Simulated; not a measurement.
## MoPt: the effect of functional

The system is MoPt.

```xyz
2
Lattice="2.7833 0.0000 0.0000 -1.3917 2.4104 0.0000 0.0000 0.0000 4.4659" Properties=species:S:1:pos:R:3 pbc="T T T"
Pt    0.0000    1.6070    2.2330
Mo    1.3917    0.8035    0.0000
```

The cell comes from a database or a generator and needn't be the stable form of this composition.

The cell isn't the ideal one: volume scaled by 0.96.

Alike in all runs:

```yaml
Program: an electronic-structure code
Task: single point
Potentials_or_basis: built-in PAW
k_mesh: 11 × 11 × 6
Occupations: fermi-dirac, width 0.05 eV
Spin: no spin polarisation
```

```csv
functional,cutoff,pressure (GPa)
LDA,420 eV (not typed: the program's choice for these potentials),-5.2
PBEsol,420 eV (not typed: the program's choice for these potentials),0.0
r2SCAN,500 eV (not typed: the program's choice for these potentials),?
```

**Question.** What does the run with functional r2SCAN give?

**Answer.** Pressure 4.9 GPa.

Caveats: the PAW data sets come from PBE, with cores solved anew for the run's functional, which leaves a small shift of forces and pressure.

Wall time of the runs with 2 atoms in the input: LDA single point, 1.9 s; PBEsol single point, 3.2 s; r2SCAN single point, 5.8 s. They ran on 2 threads of Intel Xeon at 2.7 GHz. Each time covers all that its run computed. The hosts were shared, and the program was a development build.
